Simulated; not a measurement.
## TlI: one atom moved over a plane

Method: DFT r2SCAN, scalar-relativistic, plane waves, PAW. Settings: plane waves to 500 eV, k-mesh 6×6×4 (Γ-centred), Gaussian smearing 0.05 eV. Spin–orbit coupling is left out, which can shift energies with elements as heavy as these. No spin polarisation. Energies are free energies at this smearing, counted from the undisturbed cell; pressure is positive in compression.

Reference structure (as given, not relaxed at this level; it stands at 0.6 GPa, and it needn't be the usual structure):

```xyz
4
Lattice="2.2910 -6.4600 0.0000 2.2910 6.4600 0.0000 0.0000 0.0000 5.2510" Properties=species:S:1:pos:R:3 pbc="T T T"
Tl    2.2910   -1.3954    1.3128
Tl    2.2910    1.3954    3.9383
I     2.2910   -4.7378    1.3128
I     2.2910    4.7378    3.9383
```

Atom 3 (I) is moved by p along (1.000, 0.000, 0.000) and q along (0.000, 0.000, 1.000) (Å), all else fixed. Points are written (p, q).

Energy above the undisturbed cell in eV/cell (a dash: not computed):

```csv
p \ q,-0.600,-0.300,0.000,0.300,0.600
-0.600,?,0.34,0.21,0.34,?
-0.300,0.39,0.12,0.05,0.12,0.39
0.000,0.25,?,0.00,?,0.25
0.300,0.39,0.12,0.05,0.12,0.39
0.600,?,0.34,0.21,0.34,?
```

Q: Fill in the withheld energies.

A: (-0.600, -0.600): 0.82; (-0.600, 0.600): 0.82; (0.000, -0.300): 0.05; (0.000, 0.300): 0.05; (0.600, -0.600): 0.82; (0.600, 0.600): 0.82.

Run times: 9 of the runs behind this (r2SCAN single point; inputs of 4 atoms) needed 29 to 63 s of wall time each (median 50 s), on one thread of Arm Neoverse V2. Launch command: `dft run input.yaml --threads 1 --pin off --max-ram 2560MiB --backend cpu --events-out ev --progress --plain --runs-dir out`. The hosts were shared, so the times are rough. The program was a development build.
